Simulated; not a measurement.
## MgO2: equation of state with r2SCAN

Crystal: MgO2.

```
Mg O
1.0
     1.60476    0.92651    3.49398
    -1.60476    0.92651    3.49398
     0.00000   -1.85302    3.49398
Mg O
1 2
Direct
  0.00000 0.00000 0.00000
  0.57121 0.57121 0.57121
  0.42879 0.42879 0.42879
```

The cell comes from a database or a generator and needn't be the stable form of this composition.

```yaml
Program: an electronic-structure code
Task: equation of state
Functional: r2SCAN
Potentials_or_basis: all-electron LAPW, scalar-relativistic
Basis_error_allowed: 0.002 eV/atom
k_mesh: 10 × 10 × 10
Occupations: fermi-dirac, width 0.05 eV
Spin: no spin polarisation
```

```
Equilibrium volume                        : 9.99 Å³/atom
Bulk modulus at fixed shape and positions : 146 GPa
Pressure derivative of the bulk modulus   : 4.1
```

Energy against volume, from the lowest point:
```tsv
volume (Å³/atom)	energy (meV/atom)
9.766	2.28
9.974	0.00
10.182	1.69
10.390	6.93
10.598	15.38
10.805	26.70
11.013	40.62
```

All runs of the series together: 2.6 min on 2 threads of Arm Neoverse V1 (shared host).

Caveat: the cell was scaled at fixed shape and fractional positions, which overstates the stiffness of a crystal with free parameters, most of all of layers and chains.
